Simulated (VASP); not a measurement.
Zr:

```
Zr
1.0
    -1.81000    1.81000    1.81000
     1.81000   -1.81000    1.81000
     1.81000    1.81000   -1.81000
Zr
1
Direct
  0.00000 0.00000 0.00000
```

This isn't the form of Zr at room conditions, which is hcp.

| Quantity | Value |
| --- | --- |
| Program | VASP 6.6.1 |
| Task | relaxation of cell and atoms |
| Functional | PBE |
| Dispersion | D3 |
| Potentials or basis | VASP PAW PBE potentials, release 64 (Zr_sv) |
| Cutoff | 600 eV |
| k mesh | 10 × 10 × 10 |
| Occupations | fermi-dirac, width 0.05 eV |
| Spin | no spin polarisation |

At the start: pressure -7.0 GPa; volume 23.72 Å³/atom.

Question: Where does the relaxation end?

Answer: Over 3 steps the energy falls by 49.1 meV/atom and the volume is 21.66 Å³/atom (-8.7 %); space group Im-3m (No. 229, to 0.05 Å).

The path:
```csv
step,energy change (eV),largest force (eV/Å),pressure (GPa),volume (Å³)
1,0.0000,0.0000,-7.01,23.72
2,-0.0235,0.0000,6.46,20.33
3,-0.0491,0.0000,-0.03,21.66
```

Final structure:
```xyz
1
Lattice="-1.7560 1.7560 1.7560 1.7560 -1.7560 1.7560 1.7560 1.7560 -1.7560" Properties=species:S:1:pos:R:3 pbc="T T T"
Zr    0.0000    0.0000    0.0000
```

Caveat: pairwise dispersion overbinds metals, which lowers pressure and volume.

The PBE+D3 cell relaxation behind this took 72 s (wall time) on one MPI rank of Intel Xeon Platinum 8488C (Sapphire Rapids). The command was `mpirun -np 1 vasp_std > vasp.out`. The host was shared with other jobs, which can slow a run.
